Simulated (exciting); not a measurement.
Input of an exciting sodium run:

Contents of input.xml:

```xml
<input>
  <title>TbS</title>
  <structure speciespath="./" tshift="false">
    <crystal scale="1">
      <basevect>0.000000000000 5.211864651718 5.211864651718</basevect>
      <basevect>5.211864651718 0.000000000000 5.211864651718</basevect>
      <basevect>5.211864651718 5.211864651718 0.000000000000</basevect>
    </crystal>
    <species speciesfile="Tb.xml" rmt="2.3">
      <atom coord="0.000000000000 0.000000000000 0.000000000000" bfcmt="0 0 -8"/>
    </species>
    <species speciesfile="S.xml" rmt="1.9">
      <atom coord="0.500000000000 0.500000000000 0.500000000000" bfcmt="0 0 0"/>
    </species>
  </structure>
  <groundstate do="fromscratch" ngridk="8 8 8" rgkmax="7.8" gmaxvr="14" lmaxapw="10" lmaxmat="10" lmaxvr="8" stype="Gaussian" swidth="0.00073499" nempty="26" ValenceRelativity="iora*" epsengy="1e-05" epspot="1e-05" maxscl="90" tforce="true" outputlevel="normal">
    <libxc exchange="XC_GGA_X_RPBE" correlation="XC_GGA_C_PBE"/>
    <spin reducebf="0.5"/>
  </groundstate>
</input>
```

Potentials or basis: all-electron LAPW+lo, shipped species files, valence relativity iora*.

Launch:

```bash
$ OMP_NUM_THREADS=1 exciting_smp
```

(1) Estimate the site moments.

(2) Predict the band gap on the k mesh.

(3) What does it give for the net moment?

Results:

(1) Tb -5.57; S +0.02 μB.

(2) none (metal or under the smearing width).

(3) -5.56 μB per cell.

Caveat: the magnetic or orbital state may not be the lowest; spin-orbit coupling is left out, which moves the levels of the heavy elements; without U or exact exchange the f levels are misplaced, which can close gaps and shift moments and volumes.

Run time: a run of the RPBE single point behind this (2 atoms in its input) took 5.5 min of wall time on one thread of Arm Neoverse V1. The host was shared with other jobs, which can slow a run.
